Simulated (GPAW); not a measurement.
LaN:

```xyz
4
Lattice="4.4585 0.0000 0.0000 0.0000 4.4585 0.0000 0.0000 0.0000 3.7561" Properties=species:S:1:pos:R:3 pbc="T T T"
La    0.0000    2.2292    2.7739
La    2.2292    0.0000    0.9822
N     0.0000    0.0000    0.0000
N     2.2292    2.2292    0.0000
```

The cell comes from a database or a generator and needn't be the stable form of this composition.

Base run:

```yaml
Program: GPAW 26.7.0
Functional: LDA
Potentials_or_basis: the program's PAW data sets (release 1.2.1) made for this functional
Cutoff: 800 eV
Basis: pw
k_mesh: 5 × 5 × 6
Occupations: fermi-dirac, width 0.05 eV
Spin: no spin polarisation
```

Its results: band gap on the k mesh 1.59 eV, indirect (least direct gap 1.88 eV); pressure -6.7 GPa; largest force 0.226 eV/Å.

Task: The run is repeated on the same cell with these changes: functional from LDA to r2SCAN; potentials or basis from the program's PAW data sets (release 1.2.1) made for this functional to GPAW PAW data sets (gpaw-data 1.2.1). What comes out?

Result: Band gap on the k mesh 1.98 eV, indirect (least direct gap 2.28 eV); pressure -0.9 GPa; largest force 0.044 eV/Å.

Caveats: one-centre terms of the f shell are cut off; spin-orbit coupling is left out, which moves the levels of the heavy elements; the PAW data sets were made with another functional, which shifts forces and pressure a little (some runs).

Not every run made on this cell is shown here.

Wall-clock times with 4 atoms in the input: LDA band structure, 3.3 min; r2SCAN band structure, 10 min. They ran on one thread of Arm Neoverse V1. This isn't a like-for-like benchmark. The hosts were shared with other jobs, which can slow a run.
